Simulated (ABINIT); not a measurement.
# NaTiO2 (R-3m) in ABINIT: notebook

One crystal, NaTiO2, is run at these levels: PBE; tasks: single point.

All numbers are computed with ABINIT 10.8.3 (patched build); they aren't measurements. Logs are shortened: lines on timing, memory, paths and dates and some standing lists are left out, and cuts for length are marked. The log counts tension as positive stress, the text compression.

## (1) Starting point

Symmetry: R-3m, No. 166, trigonal system. Conventional cell: a = 3.013 Å, b = 3.013 Å, c = 16.197 Å, α = 90.00°, β = 90.00°, γ = 120.00°. Ti (site symmetry -3m) is surrounded by 6 O at 2.07 Å. Na (site symmetry -3m) is surrounded by 6 O at 2.35 Å. Around O (site symmetry 3m) lie 3 Ti at 2.07 Å and 3 Na at 2.35 Å.

The cell comes from a database or a generator and needn't be the stable form of this composition.

## (2) Single point, PBE

run.abi

```
pp_dirpath "./"
pseudos "Ti.upf, Na.upf, O.upf"

acell 3*1.0 Angstrom
rprim
     1.5065914500     0.8698309792     5.3990454898
    -1.5065914500     0.8698309792     5.3990454898
     0.0000000000    -1.7396619584     5.3990454898
ntypat 3
znucl 22 11 8
natom 4
typat 1 2 3 3
xred
     0.5000000000     0.5000000000     0.5000000000
     0.0000000000     0.0000000000     0.0000000000
     0.2361963900     0.2361963900     0.2361963900
     0.7638036100     0.7638036100     0.7638036100

ecut 1251.723767 eV

kptopt 1
ngkpt 10 10 10
nshiftk 1
shiftk 0.0 0.0 0.0

ixc 11

nband 21
occopt 3
tsmear 0.05 eV

nstep 100
tolvrs 1.0e-10

iomode 3
prtwf 0
prteig 0
prtebands 0
enunit 2
prtden 1
prtvha 1
prtvclmb 1
prtpot 1
prtelf 1
```

Potentials or basis: unnamed-code NC PBE.

The run is started by

```sh
abinit run.abi > log 2>&1
```

run.abo:

```text
[... set-up lines left out ...]
 ETOT  1  -139.04659297231    -1.390E+02 1.800E-01 6.883E+03
 ETOT  2  -134.18097616039     4.866E+00 1.946E-01 1.500E+05
 ETOT  3  -139.44883769875    -5.268E+00 2.918E-02 1.373E+03
 ETOT  4  -139.46638292712    -1.755E-02 3.989E-02 5.814E+02
 ETOT  5  -139.48229813513    -1.592E-02 1.207E-02 9.066E+01
 ETOT  6  -139.48366846447    -1.370E-03 4.071E-03 3.903E+01
 ETOT  7  -139.48440773347    -7.393E-04 3.753E-03 8.977E+00
 ETOT  8  -139.48458784392    -1.801E-04 4.503E-03 1.490E+00
 ETOT  9  -139.48462327856    -3.543E-05 2.813E-03 1.329E-02
 ETOT 10  -139.48462357136    -2.928E-07 4.406E-03 9.970E-04
 ETOT 11  -139.48462359606    -2.470E-08 1.536E-03 1.373E-06
 ETOT 12  -139.48462359622    -1.550E-10 1.725E-03 5.277E-08
 ETOT 13  -139.48462359624    -2.032E-11 5.368E-04 6.072E-09
 ETOT 14  -139.48462359624     6.821E-13 5.018E-04 8.682E-11

 At SCF step   14       vres2   =  8.68E-11 < tolvrs=  1.00E-10 =>converged.

 Compute ELF
--------------------------------------------------------------------------------

 Compute kinetic energy density

 Compute gradient of the electron density
 Electron Localization Function (ELF) [min:0;max:1]
)     Maximum=    8.7501E-01  at reduced coord.    0.0556    0.0556    0.9583
)     Minimum=    1.7068E-04  at reduced coord.    0.5000    0.5000    0.5000
   Integrated=    8.9313E+01

--------------------------------------------------------------------------------
 End of ELF section

 Cartesian components of stress tensor (hartree/bohr^3)
  sigma(1 1)=  9.92163330E-06  sigma(3 2)=  0.00000000E+00
  sigma(2 2)=  9.92163380E-06  sigma(3 1)=  0.00000000E+00
  sigma(3 3)= -2.01521110E-04  sigma(2 1)=  0.00000000E+00

--- !ResultsGS
iteration_state: {dtset: 1, }
comment   : Summary of ground state results
lattice_vectors:
- [  2.8470452,   1.6437423,  10.2027173, ]
- [ -2.8470452,   1.6437423,  10.2027173, ]
- [  0.0000000,  -3.2874847,  10.2027173, ]
lattice_lengths: [  10.71928,   10.71928,   10.71928, ]
lattice_angles: [ 30.805,  30.805,  30.805, ] # degrees, (23, 13, 12)
lattice_volume:   2.8648059E+02
convergence: {deltae:  6.821E-13, res2:  8.682E-11, residm:  5.018E-04, diffor: null, }
etotal    :  -1.39484624E+02
entropy   :   0.00000000E+00
fermie    :   3.16932957E-01
cartesian_stress_tensor: # hartree/bohr^3
- [  9.92163330E-06,   0.00000000E+00,   0.00000000E+00, ]
- [  0.00000000E+00,   9.92163380E-06,   0.00000000E+00, ]
- [  0.00000000E+00,   0.00000000E+00,  -2.01521110E-04, ]
pressure_GPa:   1.7817E+00
xred      :
- [  5.0000E-01,   5.0000E-01,   5.0000E-01, Ti]
- [  0.0000E+00,   0.0000E+00,   0.0000E+00, Na]
- [  2.3620E-01,   2.3620E-01,   2.3620E-01,  O]
- [  7.6380E-01,   7.6380E-01,   7.6380E-01,  O]
cartesian_forces: # hartree/bohr
- [  3.04653305E-19,   2.16840434E-19,  -0.00000000E+00, ]
- [  3.04653305E-19,   2.16840434E-19,  -0.00000000E+00, ]
- [  1.39594807E-19,   7.43368138E-20,   3.60633659E-03, ]
- [ -7.48901418E-19,  -5.08017683E-19,  -3.60633659E-03, ]
force_length_stats: {min:   3.73943058E-19, max:   3.60633659E-03, mean:   1.80316829E-03, }
...

 Integrated electronic density in atomic spheres:
 ------------------------------------------------
 Atom  Sphere_radius  Integrated_density
    1        2.00000          9.49899523
    2        2.00000          7.99586558
    3        2.00000          6.24823553
    4        2.00000          6.24823553
================================================================================

 ----iterations are completed or convergence reached----

 Mean square residual over all n,k,spin=   97.844E-08; max=  50.181E-05
 reduced coordinates (array xred) for    4 atoms
       0.500000000000      0.500000000000      0.500000000000
       0.000000000000      0.000000000000      0.000000000000
       0.236196390000      0.236196390000      0.236196390000
       0.763803610000      0.763803610000      0.763803610000
 rms dE/dt=  2.6018E-02; max dE/dt=  3.6794E-02; dE/dt below (all hartree)
    1       0.000000000000      0.000000000000      0.000000000000
    2       0.000000000000      0.000000000000      0.000000000000
    3      -0.036794432736     -0.036794432736     -0.036794432736
    4       0.036794432736      0.036794432736      0.036794432736

 cartesian coordinates (angstrom) at end:
    1      0.00000000000000    -0.00000000000000     8.09856823470000
    2      0.00000000000000     0.00000000000000     0.00000000000000
    3      0.00000000000000    -0.00000000000000     3.82570516240962
    4     -0.00000000000000     0.00000000000000    12.37143130699037

 cartesian forces (hartree/bohr) at end:
    1      0.00000000000000     0.00000000000000    -0.00000000000000
    2      0.00000000000000     0.00000000000000    -0.00000000000000
    3      0.00000000000000     0.00000000000000     0.00360633658587
    4     -0.00000000000000    -0.00000000000000    -0.00360633658587
 frms,max,avg= 1.4722807E-03 3.6063366E-03   0.000E+00  0.000E+00  0.000E+00 h/b

 cartesian forces (eV/Angstrom) at end:
    1      0.00000000000000     0.00000000000000    -0.00000000000000
    2      0.00000000000000     0.00000000000000    -0.00000000000000
    3      0.00000000000000     0.00000000000000     0.18544528338654
    4     -0.00000000000000    -0.00000000000000    -0.18544528338654
 frms,max,avg= 7.5707720E-02 1.8544528E-01   0.000E+00  0.000E+00  0.000E+00 e/A
 length scales=  1.889726125908  1.889726125908  1.889726125908 bohr
              =  1.000000000000  1.000000000000  1.000000000000 angstroms
 Fermi (or HOMO) energy (hartree) =   0.31693   Average Vxc (hartree)=  -0.41133
 Eigenvalues (hartree) for nkpt= 116  k points:
 kpt#   1, nband= 21, wtk=  0.00100, kpt=  0.0000  0.0000  0.0000 (reduced coord)
  -1.82884   -1.61797   -0.95691   -0.95059   -0.95059   -0.58942   -0.58439   -0.58439
  -0.43824   -0.39097    0.03366    0.09903    0.09903    0.16121    0.17761    0.17761
   0.32242    0.32242    0.34534    0.39117    0.42635
      occupation numbers for kpt#   1
   2.00000    2.00000    2.00000    2.00000    2.00000    2.00000    2.00000    2.00000
   2.00000    2.00000    2.00000    2.00000    2.00000    2.00000    2.00000    2.00000
   0.09621    0.09621    0.00000    0.00000    0.00000
 prteigrs : prtvol=0 or 1, do not print more k-points.

 Fermi (or HOMO) energy (eV) =   8.62419   Average Vxc (eV)= -11.19295
 Eigenvalues (   eV  ) for nkpt= 116  k points:
 kpt#   1, nband= 21, wtk=  0.00100, kpt=  0.0000  0.0000  0.0000 (reduced coord)
 -49.76530  -44.02709  -26.03889  -25.86700  -25.86700  -16.03899  -15.90197  -15.90197
 -11.92518  -10.63875    0.91602    2.69469    2.69469    4.38672    4.83298    4.83298
   8.77344    8.77344    9.39715   10.64434   11.60157
 prteigrs : prtvol=0 or 1, do not print more k-points.

--- !EnergyTerms
iteration_state     : {dtset: 1, }
comment             : Components of total free energy in Hartree
kinetic             :  7.50193880237618E+01
hartree             :  3.49922142384367E+01
xc                  : -2.51443246751021E+01
Ewald energy        : -9.54016420773594E+01
psp_core            :  3.82020933923839E+00
local_psp           : -1.14288539097619E+02
non_local_psp       : -1.84811947159388E+01
internal            : -1.39483888964582E+02
'-kT*entropy'       : -7.34631653200132E-04
total_energy        : -1.39484623596236E+02
total_energy_eV     : -3.79556996805244E+03
band_energy         : -1.61814937669295E+01
...

 Cartesian components of stress tensor (hartree/bohr^3)
  sigma(1 1)=  9.92163330E-06  sigma(3 2)=  0.00000000E+00
  sigma(2 2)=  9.92163380E-06  sigma(3 1)=  0.00000000E+00
  sigma(3 3)= -2.01521110E-04  sigma(2 1)=  0.00000000E+00

-Cartesian components of stress tensor (GPa)         [Pressure=  1.7817E+00 GPa]
- sigma(1 1)=  2.91904530E-01  sigma(3 2)=  0.00000000E+00
- sigma(2 2)=  2.91904544E-01  sigma(3 1)=  0.00000000E+00
- sigma(3 3)= -5.92895575E+00  sigma(2 1)=  0.00000000E+00

== END DATASET(S) ==============================================================
================================================================================

 -outvars: echo values of variables after computation  --------
            acell      1.8897261259E+00  1.8897261259E+00  1.8897261259E+00 Bohr
           etotal     -1.3948462360E+02
            fcart      3.0465330534E-19  2.1684043450E-19 -0.0000000000E+00
                       3.0465330534E-19  2.1684043450E-19 -0.0000000000E+00
                       1.3959480701E-19  7.4336813820E-20  3.6063365859E-03
                      -7.4890141769E-19 -5.0801768281E-19 -3.6063365859E-03
            rprim      1.5065914500E+00  8.6983097920E-01  5.3990454898E+00
                      -1.5065914500E+00  8.6983097920E-01  5.3990454898E+00
                       0.0000000000E+00 -1.7396619584E+00  5.3990454898E+00
           strten      9.9216332978E-06  9.9216337975E-06 -2.0152110986E-04
                       0.0000000000E+00  0.0000000000E+00  0.0000000000E+00
           xangst      3.3868318826E-17 -2.0930306587E-17  8.0985682347E+00
                       0.0000000000E+00  0.0000000000E+00  0.0000000000E+00
                       6.7407360879E-18 -1.1057543374E-17  3.8257051624E+00
                      -2.5763861356E-16  6.5767568264E-17  1.2371431307E+01
             xred      5.0000000000E-01  5.0000000000E-01  5.0000000000E-01
                       0.0000000000E+00  0.0000000000E+00  0.0000000000E+00
                       2.3619639000E-01  2.3619639000E-01  2.3619639000E-01
                       7.6380361000E-01  7.6380361000E-01  7.6380361000E-01
 Calculation completed.
```

Wall time 32 min (1 thread of Intel Xeon Platinum 8259CL at 2.50GHz (Skylake/Cascade Lake), shared host); peak memory 0.33 GiB.

What came out:

* Free energy: -3795.5700 eV
* Pressure: 1.8 GPa
* Largest force: 0.185 eV/Å
* Band gap on the k mesh: none (metal or under the smearing width)
* Valence electrons inside the program's atomic spheres: Ti 9.50; Na 8.00; O 6.25

Forces in eV/Å, atoms in the order of the input:
```
Ti   0.000  0.000  0.000
Na   0.000  0.000  0.000
O    0.000  0.000  0.185
O    0.000  0.000 -0.185
```

Stress tensor (GPa, compression positive):
```
-0.29  0.00  0.00
 0.00 -0.29  0.00
 0.00  0.00  5.93
```

Levels at points of the mesh, in eV from the Fermi level:
| k point | band 15 | band 16 | band 17 | band 18 | band 19 | band 20 |
| --- | --- | --- | --- | --- | --- | --- |
| (0.00, 0.00, 0.00) | -3.79 | -3.79 | 0.15 | 0.15 | 0.77 | 2.02 |
| (0.50, 0.00, 0.00) | -4.98 | -4.58 | -0.48 | 1.40 | 1.46 | 3.09 |
| (0.50, 0.50, 0.00) | -4.74 | -4.59 | -0.74 | 1.40 | 1.48 | 3.27 |
| (0.50, 0.50, 0.50) | -3.86 | -3.86 | 0.16 | 0.16 | 0.83 | 3.02 |

Caveat: an odd number of electrons without spin polarisation forces a metal; a magnetic or distorted state may lie lower; semilocal functionals often make such compounds metallic where correlation or magnetic order opens a gap, which also shifts bond lengths.

## (3) Single point, PBE

Changes to run.abi since step 2:

```diff
@@ -1,3 +1,3 @@
 pp_dirpath "./"
-pseudos "Ti.upf, Na.upf, O.upf"
+pseudos "22_Ti_12_2.0_2.8_pbe_n_v1.0.psp8, 11_Na_9_1.8_2.2_pbe_v1.0.psp8, 08_O_6_1.2_1.4_pbe_n_v1.0.psp8"
 
@@ -18,3 +18,3 @@
 
-ecut 1251.723767 eV
+ecut 1088.455450 eV
```

Potentials or basis: SPMS NC PBE v1.0.

The run is started by

```sh
abinit run.abi > log 2>&1
```

run.abo:

```text
.Version 10.8.3 of ABINIT
 Symmetries : space group R-3 m (#166); Bravais hR (rhombohedral)
================================================================================
 Values of the parameters that define the memory need of the present run
     intxc =       0    ionmov =       0      iscf =       7    lmnmax =       6
     lnmax =       6     mgfft =      64  mpssoang =       3    mqgrid =    3001
     natom =       4  nloc_mem =       1    nspden =       1   nspinor =       1
    nsppol =       1      nsym =      12    n1xccc =    2501    ntypat =       3
    occopt =       3   xclevel =       2
       mpw =        3480          nfft =      262144          nkpt =         116
================================================================================
================================================================================

--------------------------------------------------------------------------------
------------- Echo of variables that govern the present computation ------------
--------------------------------------------------------------------------------
 -outvars: echo values of preprocessed input variables --------
            acell      1.8897261259E+00  1.8897261259E+00  1.8897261259E+00 Bohr
              amu      4.78800000E+01  2.29897680E+01  1.59994000E+01
             ecut      4.00000000E+01 Hartree
           enunit           2
                       outvar_i_n : Printing only first  50 k-points.
              ixc          11
                       outvar_i_n : Printing only first  50 k-points.
         kptrlatt       10    0    0      0   10    0      0    0   10
[... 245 lines left out ...]
band_energy         : -1.75013064404399E+01
...

 Cartesian components of stress tensor (hartree/bohr^3)
  sigma(1 1)=  8.98571626E-07  sigma(3 2)=  0.00000000E+00
  sigma(2 2)=  8.98572359E-07  sigma(3 1)=  0.00000000E+00
  sigma(3 3)= -2.24156109E-04  sigma(2 1)=  0.00000000E+00

-Cartesian components of stress tensor (GPa)         [Pressure=  2.1807E+00 GPa]
- sigma(1 1)=  2.64368900E-02  sigma(3 2)=  0.00000000E+00
- sigma(2 2)=  2.64369115E-02  sigma(3 1)=  0.00000000E+00
- sigma(3 3)= -6.59490041E+00  sigma(2 1)=  0.00000000E+00

== END DATASET(S) ==============================================================
================================================================================

 -outvars: echo values of variables after computation  --------
            acell      1.8897261259E+00  1.8897261259E+00  1.8897261259E+00 Bohr
           etotal     -1.3370887989E+02
            fcart     -2.1684043450E-19 -0.0000000000E+00 -0.0000000000E+00
                      -2.1684043450E-19 -0.0000000000E+00 -0.0000000000E+00
                       9.7822652142E-20  2.2977004142E-19  2.4345173333E-03
                       3.3585821685E-19 -2.2977004142E-19 -2.4345173333E-03
            rprim      1.5065914500E+00  8.6983097920E-01  5.3990454898E+00
                      -1.5065914500E+00  8.6983097920E-01  5.3990454898E+00
                       0.0000000000E+00 -1.7396619584E+00  5.3990454898E+00
           strten      8.9857162567E-07  8.9857235877E-07 -2.2415610886E-04
                       0.0000000000E+00  0.0000000000E+00  0.0000000000E+00
           xangst      3.3868318826E-17 -2.0930306587E-17  8.0985682347E+00
                       0.0000000000E+00  0.0000000000E+00  0.0000000000E+00
                       6.7407360879E-18 -1.1057543374E-17  3.8257051624E+00
                      -2.5763861356E-16  6.5767568264E-17  1.2371431307E+01
             xred      5.0000000000E-01  5.0000000000E-01  5.0000000000E-01
                       0.0000000000E+00  0.0000000000E+00  0.0000000000E+00
                       2.3619639000E-01  2.3619639000E-01  2.3619639000E-01
                       7.6380361000E-01  7.6380361000E-01  7.6380361000E-01
 Calculation completed.
```

Run time: 22 min. Hardware: 1 thread of Intel Xeon Platinum 8259CL at 2.50GHz (Skylake/Cascade Lake), shared host; peak memory 0.27 GiB.

What came out:

- Free energy: -3638.4040 eV
- Pressure: 2.2 GPa
- Largest force: 0.125 eV/Å
- Band gap on the k mesh: none (metal or under the smearing width)
- Valence electrons inside the program's atomic spheres: Ti 9.49; Na 8.00; O 6.25

Forces in eV/Å, atoms in the order of the input:
```
Ti   0.000  0.000  0.000
Na   0.000  0.000  0.000
O    0.000  0.000  0.125
O    0.000  0.000 -0.125
```

Stress tensor (GPa, compression positive):
```
-0.03  0.00  0.00
 0.00 -0.03  0.00
 0.00  0.00  6.59
```

Levels at points of the mesh, in eV from the Fermi level:
```csv
k point,band 15,band 16,band 17,band 18,band 19,band 20
"(0.00, 0.00, 0.00)",-3.80,-3.80,0.15,0.15,0.77,2.02
"(0.50, 0.00, 0.00)",-4.99,-4.59,-0.48,1.41,1.46,3.10
"(0.50, 0.50, 0.00)",-4.74,-4.60,-0.74,1.41,1.48,3.28
"(0.50, 0.50, 0.50)",-3.87,-3.87,0.16,0.16,0.82,3.03
```

Caveat: an odd number of electrons without spin polarisation forces a metal; a magnetic or distorted state may lie lower; semilocal functionals often make such compounds metallic where correlation or magnetic order opens a gap, which also shifts bond lengths.

## (4) Single point, PBE

Changes to run.abi since step 3:

```diff
@@ -1,3 +1,3 @@
 pp_dirpath "./"
-pseudos "22_Ti_12_2.0_2.8_pbe_n_v1.0.psp8, 11_Na_9_1.8_2.2_pbe_v1.0.psp8, 08_O_6_1.2_1.4_pbe_n_v1.0.psp8"
+pseudos "Ti.GGA_PBE-JTH.xml, Na.GGA_PBE-JTH.xml, O.GGA_PBE-JTH.xml"
 
@@ -19,2 +19,4 @@
 ecut 1088.455450 eV
+pawecutdg 62.0
+pawxcdev 0
 
@@ -32,3 +34,3 @@
 nstep 100
-tolvrs 1.0e-10
+tolvrs 1.0e-9
 
@@ -43,2 +45 @@
 prtpot 1
-prtelf 1
```

Potentials or basis: JTH PAW PBE v2.0.

The run is started by

```sh
abinit run.abi > log 2>&1
```

Wall time 25 min (1 thread of Intel Xeon Platinum 8259CL at 2.50GHz (Skylake/Cascade Lake), shared host); peak memory 0.56 GiB.

It converged, with:

| Item | Value |
| --- | --- |
| Free energy | -3789.6079 eV |
| Pressure | 2.5 GPa |
| Largest force | 0.168 eV/Å |
| Band gap on the k mesh | none (metal or under the smearing width) |
| Valence electrons inside the program's atomic spheres | Ti 10.29; Na 7.64; O 4.56 |

Forces on the atoms (eV/Å):
```
Ti   0.000  0.000  0.000
Na   0.000  0.000  0.000
O    0.000  0.000  0.168
O    0.000  0.000 -0.168
```

Stress tensor (GPa, compression positive):
```
0.39 0.00 0.00
0.00 0.39 0.00
0.00 0.00 6.82
```

Levels at points of the mesh, in eV from the Fermi level:
| k point | band 15 | band 16 | band 17 | band 18 | band 19 | band 20 |
| --- | --- | --- | --- | --- | --- | --- |
| (0.00, 0.00, 0.00) | -3.78 | -3.78 | 0.15 | 0.15 | 0.78 | 2.00 |
| (0.50, 0.00, 0.00) | -4.97 | -4.56 | -0.48 | 1.40 | 1.46 | 3.08 |
| (0.50, 0.50, 0.00) | -4.73 | -4.58 | -0.74 | 1.40 | 1.48 | 3.28 |
| (0.50, 0.50, 0.50) | -3.85 | -3.85 | 0.16 | 0.16 | 0.83 | 3.02 |

Caveat: an odd number of electrons without spin polarisation forces a metal; a magnetic or distorted state may lie lower; semilocal functionals often make such compounds metallic where correlation or magnetic order opens a gap, which also shifts bond lengths.

## (5) Summary

| potentials or basis | cutoff (eV) | fine-grid cutoff | gap on the mesh (eV) | pressure (GPa) | largest force (eV/Å) |
| --- | --- | --- | --- | --- | --- |
| unnamed-code NC PBE | 1252 | - | none | 1.8 | 0.19 |
| SPMS NC PBE v1.0 | 1088 | - | none | 2.2 | 0.13 |
| JTH PAW PBE v2.0 | 1088 | 1687.11 eV | none | 2.5 | 0.17 |

Alike in all rows: task single point; level PBE; no spin polarisation; cell as given; k mesh 10 × 10 × 10; smearing fermi-dirac 0.05 eV.

Caveats: an odd number of electrons without spin polarisation forces a metal; a magnetic or distorted state may lie lower; semilocal functionals often make such compounds metallic where correlation or magnetic order opens a gap, which also shifts bond lengths.

Total energies depend on the potentials used, so only differences within one code and one set of settings carry meaning.
